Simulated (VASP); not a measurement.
Here is a VASP 6.6.1 calculation.

Contents of INCAR:

```
SYSTEM = Mg3ZnO4
PREC = Accurate
ENCUT = 520
EDIFF = 1E-7
ISMEAR = 0
SIGMA = 0.1
LREAL = .False.
LASPH = .True.
NELM = 100
ALGO = Normal
ISIF = 2
LWAVE = .False.
LCHARG = .False.
GGA = PS
NBANDS = 31
```

Contents of KPOINTS:

```
regular mesh
0
Gamma
  4 4 6
  0 0 0
```

File POSCAR:

```
Mg3ZnO4
1.0
    3.0230020000     -4.2767070000      0.0000000000
    3.0230020000      4.2767070000      0.0000000000
    0.0000000000      0.0000000000      3.0280760000
Mg Zn O
3 1 4
Direct
    0.5000000000      0.5000000000      0.0000000000
    0.0000000000      0.5000000000      0.5000000000
    0.5000000000      0.0000000000      0.5000000000
    0.0000000000      0.0000000000      0.0000000000
    0.2531770000      0.7468230000      0.0000000000
    0.7440740000      0.7440740000      0.5000000000
    0.2559260000      0.2559260000      0.5000000000
    0.7468230000      0.2531770000      0.0000000000
```

Potentials or basis: VASP PAW PBE potentials, release 64 (Mg, Zn, O).

Command:

```console
$ cat potpaw_PBE.64/Mg/POTCAR potpaw_PBE.64/Zn/POTCAR potpaw_PBE.64/O/POTCAR > POTCAR
$ mpirun -np 1 vasp_std > vasp.out
```

Task: Predict the band gap on the k mesh.

Result: 3.05 eV, indirect (least direct gap 3.08 eV).

Task: Predict the pressure.

Result: -5.7 GPa.

Task: Predict the largest force.

Result: 0.111 eV/Å.

Forces in eV/Å, atoms in the order of the input:
```
Mg   0.000  0.000  0.000
Mg   0.000  0.000  0.000
Mg   0.000  0.000  0.000
Zn   0.000  0.000  0.000
O    0.000  0.074  0.000
O    0.111  0.000  0.000
O   -0.111  0.000  0.000
O    0.000 -0.074  0.000
```

Caveat: the PAW data sets were made with another functional, which shifts forces and pressure a little. Expect the measured gap to be larger: semilocal functionals such as PBEsol lack the derivative discontinuity.

The PBEsol single point behind this (8 atoms in its input) took 29 s of wall time on one MPI rank of Intel Xeon 6975P-C (Granite Rapids). The host was shared with other jobs.
